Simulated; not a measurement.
# Mo2N at several levels of theory

Method: DFT r2SCAN, plane waves, PAW. The atoms stay where they are, in a cell that isn't relaxed at these levels; pressure is positive in compression. “Off” is scalar-relativistic.

```
CELL_PARAMETERS angstrom
1.44078 0.83184 5.00210
-1.44078 0.83184 5.00210
0.00000 -1.66367 5.00210
ATOMIC_POSITIONS crystal
Mo 0.24289 0.24289 0.24289
Mo 0.75711 0.75711 0.75711
N 0.00000 0.00000 0.00000
```

- plane-wave cutoff: 500 eV
- Γ-centred k-mesh: 18×18×18
- occupation rule: Gaussian smearing, 0.1 eV

| spin–orbit coupling | gap on mesh (eV) | P (GPa) | largest force (eV/Å) |
| --- | --- | --- | --- |
| off | metal | -0.9 | 0.013 |

(1) What do the runs give for on?

Results:

(1) They give:

```json
{"spin–orbit coupling": "on", "gap on mesh (eV)": "metal", "P (GPa)": "-0.9", "largest force (eV/Å)": "0.016"}
```

Of two timed runs behind this (inputs of 3 atoms), the shorter needed 1.8 min of wall time and the longer 3.6 min, on one thread of Intel Xeon Platinum 8375C (Ice Lake) or Intel Xeon at 2.5 GHz (Skylake/Cascade Lake). The hosts were shared, and the program was a development build.
